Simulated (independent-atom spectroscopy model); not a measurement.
**Ion backscattering of YCI**

Material: YCI, density 5.247 g/cm³ (from a cell in the Crystallography Open Database). Calculated for a thin film: kinematic factor at the mean atomic weight, Rutherford cross section in the laboratory frame with L'Ecuyer screening, area = atoms × cross section. Energy loss, isotope splitting and nuclear resonances are left out, resolution is ideal, and atoms about as light as the ion give no peak.

Conditions: 2.3 MeV ⁴He ions, scattering angle 150°.

```
energy (keV)  assignment  relative intensity  kinematic factor  cross section (b/sr)
         629           C                 1.1            0.2736                0.0329
        1944           Y                54.2            0.8452                  1.70
        2045           I               100.0            0.8889                  3.13
```

Q: How do the shares of the listed intensity compare with the atomic fractions?

A: I: 64.4 % of the intensity, 33.3 % of the atoms; Y: 34.9 % of the intensity, 33.3 % of the atoms; C: 0.7 % of the intensity, 33.3 % of the atoms. The Rutherford cross section grows roughly as Z².
